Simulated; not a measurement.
YMnO3:

```
CELL_PARAMETERS angstrom
3.63011 0.00000 0.00000
-1.81506 3.14377 0.00000
0.00000 0.00000 11.35350
ATOMIC_POSITIONS crystal
Y 0.00000 0.00000 0.50000
Y 0.00000 0.00000 0.00000
Mn 0.66667 0.33333 0.75000
Mn 0.33333 0.66667 0.25000
O 0.66667 0.33333 0.91293
O 0.33333 0.66667 0.41293
O 0.66667 0.33333 0.58707
O 0.33333 0.66667 0.08707
O 0.00000 0.00000 0.75000
O 0.00000 0.00000 0.25000
```

Measurements of this composition are mostly on another form, of space group No. 185.

* Program: an electronic-structure code
* Task: relaxation of cell and atoms
* Functional: PBEsol
* Potentials or basis: built-in PAW
* Cutoff: 420 eV (not typed: the program's choice for these potentials)
* k mesh: 8 × 8 × 3
* Occupations: fermi-dirac, width 0.05 eV
* Spin: collinear spin, ferromagnetic start
* Starting moments: [0.0, 0.0, 4.0, 4.0, 0.0, 0.0, 0.0, 0.0, 0.0, 0.0] μB

At the start: volume 12.96 Å³/atom.

**Question.** How do energy, volume and symmetry change on relaxing?

**Answer.** It ends after 9 steps and the volume is 12.28 Å³/atom (-5.2 %); space group P6_3/mmc (No. 194, to 0.05 Å); moment 8.00 μB per cell.

Step by step:
```
step  energy change (eV)  largest force (eV/Å)  volume (Å³)
   1              0.0000                0.6708       129.57
   2             -0.1676                0.5705       120.70
   3             -0.2333                0.0592       123.21
   4             -0.2369                0.0568       123.04
   5             -0.2368                0.0563       123.16
   6             -0.2379                0.0001       122.98
   7             -0.2191                0.0002       122.98
   8             -0.2200                0.0003       122.79
   9             -0.2193                0.0003       122.79
```

Final structure:
```xyz
10
Lattice="3.5631 0.0000 0.0000 -1.7816 3.0857 0.0000 0.0000 0.0000 11.1676" Properties=species:S:1:pos:R:3 pbc="T T T"
Y     0.0000    0.0000    5.5838
Y     0.0000    0.0000    0.0000
Mn    1.7816    1.0286    8.3757
Mn    0.0000    2.0572    2.7919
O     1.7816    1.0286   10.2263
O     0.0000    2.0572    4.6425
O     1.7816    1.0286    6.5251
O     0.0000    2.0572    0.9413
O     0.0000    0.0000    8.3757
O     0.0000    0.0000    2.7919
```

Caveat: the plane-wave basis is chosen anew once the cell has moved, so the energies of steps on either side of that aren't comparable; the pressure holds a Pulay correction of +0.6 GPa for the finite cutoff; only a ferromagnetic start was run, and an antiferromagnetic order may lie lower in energy; the PAW data sets come from PBE, with cores solved anew for the run's functional, which leaves a small shift of forces and pressure.

Timing: the PBEsol cell relaxation behind this (10 atoms in its input) took 61 s (wall time) on 4 threads of Intel Xeon Platinum 8259CL (Skylake/Cascade Lake), with a peak memory of 0.76 GiB. The command was `dft run input.yaml --threads 4 --pin off --max-ram 11264MiB --backend cpu --events-out ev --progress --plain --runs-dir out`. The host was shared, so the time is rough. The program was a development build.
